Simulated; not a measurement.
Theory: DFT PBE, scalar-relativistic, plane waves, PAW. All cells share a 420 eV cutoff and Γ-centred k meshes spaced about 0.3 Å⁻¹ or finer (0.25 for metals, 2π included). No spin polarisation.

Temperature and zero-point effects are left out.

Two relaxed structures of WC:

1.

```cif
data_structure
_symmetry_space_group_name_H-M 'P6_3/mmc'
_symmetry_Int_Tables_number 194
_cell_length_a 2.9417
_cell_length_b 2.9417
_cell_length_c 5.5177
_cell_angle_alpha 90.000
_cell_angle_beta 90.000
_cell_angle_gamma 120.000
_cell_volume 41.35
loop_
_atom_site_label
_atom_site_type_symbol
_atom_site_symmetry_multiplicity
_atom_site_Wyckoff_symbol
_atom_site_fract_x
_atom_site_fract_y
_atom_site_fract_z
_atom_site_occupancy
W1 W 2 c 0.33333 0.66667 0.25000 1
C1 C 2 a 0.00000 0.00000 0.00000 1
```

2.

```cif
data_structure
_symmetry_space_group_name_H-M 'P-6m2'
_symmetry_Int_Tables_number 187
_cell_length_a 2.9217
_cell_length_b 2.9217
_cell_length_c 2.8472
_cell_angle_alpha 90.000
_cell_angle_beta 90.000
_cell_angle_gamma 120.000
_cell_volume 21.05
loop_
_atom_site_label
_atom_site_type_symbol
_atom_site_symmetry_multiplicity
_atom_site_Wyckoff_symbol
_atom_site_fract_x
_atom_site_fract_y
_atom_site_fract_z
_atom_site_occupancy
W1 W 1 a 0.00000 0.00000 0.00000 1
C1 C 1 d 0.33333 0.66667 0.50000 1
```

Question: Which is lower in energy, and by how much?

Answer: Cell 2 is lower, by 216 meV/atom. Cell 1 has the anti-nickel arsenide type, space group P6_3/mmc (No. 194), 10.3 Å³/atom and no gap on its mesh; cell 2 has the tungsten carbide type, space group P-6m2 (No. 187), 10.5 Å³/atom and no gap. In cell 1, around W lie 6 C at 2.19 Å and 6 W at 2.94 Å; around C lie 6 W at 2.19 Å. In cell 2, W has 6 C at 2.21 Å and 8 W at 2.85–2.92 Å; around C lie 6 W at 2.21 Å. Both come from trial cells of a structure search. Cell 2 has the structure into which a cell as deposited in COD relaxes.

Spin–orbit coupling, which can matter for W, is left out. With atoms moved at random, cell 2 came back. Cell 1 had no clear such test and can be a saddle point.

Wall-clock times, where recorded: PBE cell relaxation (4 runs, 2 to 4 atoms), 21 to 45 s each on one thread; PBE phonon run, 5.5 min on 3 threads. They ran on Arm Neoverse V2. Launch command of the longest: `dft run input.yaml --threads 3 --pin off --max-ram 7680MiB --backend cpu --events-out ev --progress --plain --runs-dir out`. The times give a sense of scale, and aren't a controlled comparison. The hosts were shared with other jobs. The program was a development build.
